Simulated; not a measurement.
## VH2: the effect of Hubbard term

VH2:

```xyz
3
Lattice="0.0000 2.1355 2.1355 2.1355 0.0000 2.1355 2.1355 2.1355 0.0000" Properties=species:S:1:pos:R:3 pbc="T T T"
V     0.0000    0.0000    0.0000
H     3.2032    3.2032    3.2032
H     1.0677    1.0677    1.0677
```

Alike in all runs:

* Program: an electronic-structure code
* Task: band structure
* Functional: r2SCAN
* Potentials or basis: built-in PAW
* Cutoff: 500 eV (not typed: the program's choice for these potentials)
* k mesh: 11 × 11 × 11
* Occupations: fermi-dirac, width 0.05 eV
* Spin: collinear spin, ferromagnetic start
* Starting moments: [2.0, 0.0, 0.0] μB
* Path: [["G", "X", "W", "K", "G", "L", "U", "W", "L", "K"], ["U", "X"]]
* Points for each segment of the path: 14
* Hubbard projectors: ortho-atomic (the default)
* Double counting: fll (the default)

| Hubbard term | pressure (GPa) | moment (μB) |
| --- | --- | --- |
| none | -2.4 | 1.24 |
| V d U = 1 eV | 5.6 | 1.65 |
| V d U = 2 eV | 8.7 | 1.70 |
| V d U = 3 eV | ? | ? |
| V d U = 5 eV | 39.6 | 2.85 |
| V d U = 6 eV | 44.0 | 2.87 |

Task: What does the run with Hubbard term V d U = 3 eV give?

Result: Pressure 12.9 GPa; moment 1.86 μB.

Worked out: A parabola through the other rows of the pressure, of slope 8.08 GPa per eV there, gives 19.3 GPa, against the run's 12.9. A parabola through the other rows of the moment, of slope 0.286 μB per eV there, gives 2.15 μB, against the run's 1.86.

Caveats: the magnetic or orbital state may not be the lowest; the PAW data sets come from PBE, with cores solved anew for the run's functional, which leaves a small shift of forces and pressure; the U is typed as a test and isn't derived for this compound (some runs); the pressure on the cell as given is tens of GPa (some runs).

Wall times with 3 atoms in the input: r2SCAN band structure, 17 s; r2SCAN+U band structure (5 runs), 8.5 s to 1.8 min each. They ran on 2 threads of Arm Neoverse V1. Launch command: `dft run input.yaml --threads 2 --pin off --max-ram 5632MiB --backend cpu --events-out ev --progress --plain --runs-dir out`. This isn't a like-for-like benchmark. The hosts were shared with other jobs. The program was a development build.
